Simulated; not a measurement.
# CuS: field gradients at two levels of theory

Cell: a Materials Project structure (computed, not necessarily an observed phase), its atoms then relaxed with PBE in this cell.

```cif
data_CuS
_symmetry_space_group_name_H-M 'Cmcm'
_symmetry_Int_Tables_number 63
_cell_length_a 3.7541
_cell_length_b 6.5511
_cell_length_c 16.2929
_cell_angle_alpha 90.000
_cell_angle_beta 90.000
_cell_angle_gamma 90.000
loop_
_atom_site_label
_atom_site_type_symbol
_atom_site_symmetry_multiplicity
_atom_site_Wyckoff_symbol
_atom_site_fract_x
_atom_site_fract_y
_atom_site_fract_z
Cu1 Cu 8 f 0.5000 0.8413 0.1083
Cu4 Cu 4 c 0.5000 0.8937 0.7500
S7 S 8 f 0.5000 0.5067 0.0648
S8 S 4 c 0.5000 0.7756 0.2500
```

One atom of each set is listed; the run and its k-mesh use a cell of 12 atoms with edges of 3.78, 3.78, 16.29 Å.

First run. Computed with an electronic-structure code: DFT, PBE, plane waves and PAW, scalar-relativistic, collinear spin, 420 eV cutoff, Γ-centred 14×14×3 k-points, Fermi–Dirac smearing 0.05 eV. Start moments as typed (μB): 1 on each Cu, none on the rest.

| site | V_zz (10²¹ V/m²) | η |
| --- | --- | --- |
| Cu1 | 0.68 | 0.30 |
| Cu4 | 4.41 | 0.18 |
| S7 | 19.39 | 0.04 |
| S8 | -1.01 | 0.96 |

Second run. The same atoms and settings, except that the functional is r2SCAN and the cutoff is 500 eV.

Problem. What does the second run give?

Solution. 

```
site   V_zz     η  change of V_zz
 Cu1   0.82  0.31           +0.14
 Cu4   5.59  0.12           +1.18
  S7   20.1  0.04           +0.67
  S8  -0.76  0.63           +0.25
```

The largest change of V_zz is on Cu4, from 4.41 to 5.59. In per cent, |V_zz| changes by +27 on Cu, +3 on S (all sites that start above 2). Where |V_zz| stays above 0.1, η moves most on S8, from 0.96 to 0.63.

With no gap above 0.1 eV, as in a metal, the gradients can converge slowly in k. The start moments die out, and the run ends without spin.
For the second run: The program didn't check the stability of this electronic state in full, so a lower one may lie near.

Time and hardware: of two timed runs behind this (inputs of 12 atoms), the shorter took 2 min of wall time and the longer 4.1 min, on 4 threads of Intel Xeon 6975P-C (Granite Rapids). Launch command: `dft run input.yaml --threads 4 --pin off --max-ram 10240MiB --backend cpu --events-out ev --progress --plain --runs-dir out`. The hosts were shared, and the program was a development build.
